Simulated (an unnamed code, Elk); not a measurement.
unnamed-code LAPW against Elk on Y

```yaml
crystal:
  lattice:
    - [0.00000, 2.48500, 2.48500]
    - [2.48500, 0.00000, 2.48500]
    - [2.48500, 2.48500, 0.00000]
  atoms:
    - { symbol: Y, position: [0.00000, 0.00000, 0.00000] }
```

The cell is COD entry 1534898, as deposited and not checked against the literature; nothing was relaxed.

Methods: DFT, PBE, all-electron LAPW, scalar-relativistic (unnamed code); DFT, PBE, all-electron APW+lo, Dirac cores, scalar-relativistic bands (Elk 11.2.3 with local patches).

For LAPW: a Γ-centred 13×13×13 k mesh, Fermi–Dirac smearing of 0.05 eV, basis error target 1 meV/atom, no spin polarisation. Elk uses a Γ-centred 11×11×11 k mesh, Fermi–Dirac smearing of 0.0272 eV, R·Kmax = 8 on the mean sphere radius, lmax = 10.

Levels are in eV from the Fermi level of each run, named by the unnamed code's filling and matched by band index.

**Question.** Give the gap or its absence and band levels at some symmetry points as each program finds them.

**Answer.** Gap: none: with an odd electron count and no spin polarisation the bands can't all be full, a metal in this set-up (spin order or a larger cell could open a gap).
| quantity | unnamed code | Elk | difference |
| --- | --- | --- | --- |
| third level below zero at X (0.500, 0.000, 0.500) | -22.408 | -22.408 | 0.000 |
| highest filled level at X (0.500, 0.000, 0.500) | -0.978 | -0.987 | -0.009 |
| lowest empty level at X (0.500, 0.000, 0.500) | 2.342 | 2.332 | -0.010 |
| third level below zero at U (0.625, 0.250, 0.625) | -22.356 | -22.357 | -0.001 |
| highest filled level at U (0.625, 0.250, 0.625) | -0.506 | -0.517 | -0.011 |
| lowest empty level at U (0.625, 0.250, 0.625) | 1.171 | 1.161 | -0.010 |
| third level below zero at Γ (0.000, 0.000, 0.000) | -22.163 | -22.165 | -0.002 |
| highest filled level at Γ (0.000, 0.000, 0.000) | -4.790 | -4.808 | -0.018 |
| lowest empty level at Γ (0.000, 0.000, 0.000) | 1.854 | 1.845 | -0.009 |

**Question.** How closely do the listed levels (all under 8 eV) agree, and where least?

**Answer.** On average within 8 meV; the largest difference is 18 meV, for the highest filled level at Γ (0.000, 0.000, 0.000). Mesh, smearing or basis can differ between the runs, so the differences give a measure of numerical error and don't rank the programs.

Wall-clock times: unnamed code, 5 s on one thread (processor not recorded). The times give a sense of scale. Some hosts were shared, so the times are rough. The unnamed code was a development build.
